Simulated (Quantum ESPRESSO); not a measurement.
# CaNi2 under changes of volume

One of the cells (15.073 Å³/atom); the others are scaled copies at fixed shape and fractional positions:

```
Ni Ca
1.0
     0.00000    3.56266    3.56266
     3.56266    0.00000    3.56266
     3.56266    3.56266    0.00000
Ni Ca
4 2
Cartesian
  2.6720 2.6720 0.8907
  2.6720 0.8907 2.6720
  0.8907 2.6720 2.6720
  0.8907 0.8907 0.8907
  5.3440 5.3440 5.3440
  3.5627 3.5627 3.5627
```

The cell is a database's computed one.

```yaml
Program: Quantum ESPRESSO 7.5
Functional: LDA
Potentials_or_basis: GBRV 1.5 LDA
Cutoff: 612 eV
Density_cutoff: 4898 eV
k_mesh: 6 × 6 × 6
Occupations: fermi-dirac, width 0.05 eV
Spin: collinear spin, ferromagnetic start
Starting_moments: "[1.0, 1.0, 1.0, 1.0, 0.0, 0.0] μB"
```

| volume (Å³/atom) | energy over the lowest point (meV/atom) | pressure (GPa) |
| --- | --- | --- |
| 14.169 | 0.00 | -1.1 |
| 14.470 | 3.97 | -3.4 |
| 14.772 | 12.02 | -5.4 |
| 15.073 | 23.77 | -7.3 |
| 15.375 | 38.73 | -8.9 |
| 15.676 | 56.58 | -10.3 |
| 15.978 | ? | ? |

Q: What does the run at 15.978 Å³/atom give?

A: Energy over the lowest point 76.99 meV/atom; pressure -11.6 GPa.

Worked out: A Birch-Murnaghan fit of order 3 (a polynomial in V^(-2/3)) to the other rows has its minimum at 14.06 Å³/atom, just outside them, with B0 = V·E''(V) = 119 GPa and B' = 4.5. It gives 77.05 meV/atom at 15.978 Å³/atom, against the run's 76.99, and -dE/dV = -11.5 GPa, against -11.6.

Energies are extrapolated to zero smearing.

Run times: 7 timed runs behind this (LDA single point; inputs of 6 atoms) needed 2.3 to 3 min of wall time each (median 2.8 min), on 2 MPI ranks of Arm Neoverse V2. Launch command: `OMP_NUM_THREADS=1 mpirun -n 2 pw.x -nk 2 -in pw.in > pw.out`. The hosts were shared with other jobs.
